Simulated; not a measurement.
YSb (Fm-3m), DFT, LDA, PAW with the program's default frozen-core files, scalar-relativistic.

Command: `dft run input.yaml --threads 1 --pin off --max-ram 3072MiB --backend cpu --events-out ev --progress --plain --runs-dir out`

```yaml
crystal:
  lattice:
    - [0.0, 3.095, 3.095]
    - [3.095, 0.0, 3.095]
    - [3.095, 3.095, 0.0]
  atoms:
    - { symbol: "Y", position: [0.5, 0.5, 0.5], spin: 0.37 }
    - { symbol: Sb, position: [0.0, 0.0, 0.0] }
magnetization:
  spin_polarized: true
  initial_magnetization: 0.37
  spin_locking: { lock_magnetization: hard }
kpoints:
  mp_grid: { grid: [9, 9, 9] }
scf:
  occupations: { method: fixed }
  max_iter: 60
  lower_state_search: "off"
hamiltonian:
  xc: lda
  pseudopotentials: { kind: paw }
output:
  forces: true
  stress: true
  eigenvalues: true
```

Q: How does this run end?

A: The program refused the input. Fixed occupations need whole electron counts in each spin channel, which a fractional held moment doesn't give.
```
Error: inconsistent input (scf.occupations.method, magnetization.initial_magnetization): a σ = 0 step fill (method: fixed, or a smearing width below the step floor) with lock_magnetization: hard fills the spin channels independently at N_up = (N_el + M)/2 = 13.185 and N_down = (N_el − M)/2 = 12.815 (N_el = 26, M = 0.37) — both must be integers for a σ = 0 step fill; set magnetization.initial_magnetization to an even integer, or use a smearing method with a finite width, such as fermi_dirac
```

The run behind this (2 atoms in its input) lasted 0.19 s of wall time on one thread of Arm Neoverse V1, with a peak memory of 0.081 GiB. The host was shared, and the program was a development build.
